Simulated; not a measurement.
## CaF₂: a vibration from a frozen displacement

Method: DFT LDA, scalar-relativistic, plane waves, PAW. Settings: plane waves to 420 eV, k-mesh 8×6×4 (Γ-centred), Gaussian smearing 0.05 eV. No spin polarisation. Energies are free energies at this smearing, counted from the undisturbed cell; pressure is positive in compression.

The starting cell (relaxed at this level; this form isn't the usual structure):

```
Ca F
1.0
     3.39099    0.00000    0.00000
     0.00000    4.04540    0.00000
     0.00000    0.00000    5.77515
Ca F
2 4
Direct
  0.00000 0.14416 0.70220
  0.00000 0.85584 0.20220
  0.50000 0.09140 0.97979
  0.00000 0.63299 0.85101
  0.00000 0.36701 0.35101
  0.50000 0.90860 0.47979
```

Every F atom is moved by x along the Cartesian unit vector (0.000, 0.000, 1.000); the cell and all other atoms stay fixed. The cell's volume is 79.22 Å³; the moved atoms weigh 75.994 u together and the others 80.156 u.

```csv
x (Å),ΔE (meV/cell),total force on the moved atoms along the move (eV/Å),pressure (GPa)
-0.2000,230.71,2.2364,2.4941
-0.1500,131.96,1.7116,1.4761
-0.1000,59.81,1.1710,0.7104
-0.0500,15.30,0.6046,0.2118
0.0000,0.00,0.0000,-0.0039
0.0500,16.20,-0.6584,0.0800
0.1000,67.05,-1.3890,0.4815
0.1500,156.66,-2.2132,1.2199
0.1750,217.61,-2.6682,1.7218
0.2000,290.35,-3.1562,2.3160
```

What frequency belongs to this motion?

The force constant is k = −dF/dx = 12.630 eV/Å², from the parabola through x = -0.0500, 0 and 0.0500. In every cell the moved atoms swing against the rest, so the mass is μ = m₁m₂/(m₁ + m₂) = 39.010 u, and ν̃ = 521.5 cm⁻¹ × √(|k|/μ) = 297 cm⁻¹. The pattern needn't be a normal mode: ν̃² is then a weighted mean of the squared nonzero frequencies at the zone centre of this cell, taken without macroscopic field, so it lies between the lowest and the highest of them.

How far does the harmonic law reach?

At x = -0.200 Å, kx²/2 = 252.60 meV against the computed 230.71 meV (-8.7 %): the well softens in this direction at large amplitude.

Cost: 10 runs of about 3.4 core-minutes in all, on Intel Xeon Processor @ 2.50GHz (Skylake/Cascade Lake) (shared hosts).

The well is a single minimum but clearly lopsided: moving the fluorines towards positive x costs more energy than the same shift the other way, and the restoring force grows faster there. The coordinates allow this, since the structure is polar along z and no symmetry operation links the two directions. The likely cause is short-range Ca–F repulsion. One short Ca–F contact lies nearly along z and is compressed almost head-on at positive x, whereas at negative x the contacts that close are more oblique, and part of the motion goes into bending. The softening is therefore mainly a cubic effect of direction, not a general flattening of the well at large amplitude.

The pressure rises at large displacement of either sign, which suggests that this motion would stiffen under compression, as expected where ionic-core repulsion supplies much of the restoring force. The positive curvature shows stability against this one displacement only; softer or unstable patterns, including those that enlarge the cell, remain possible.
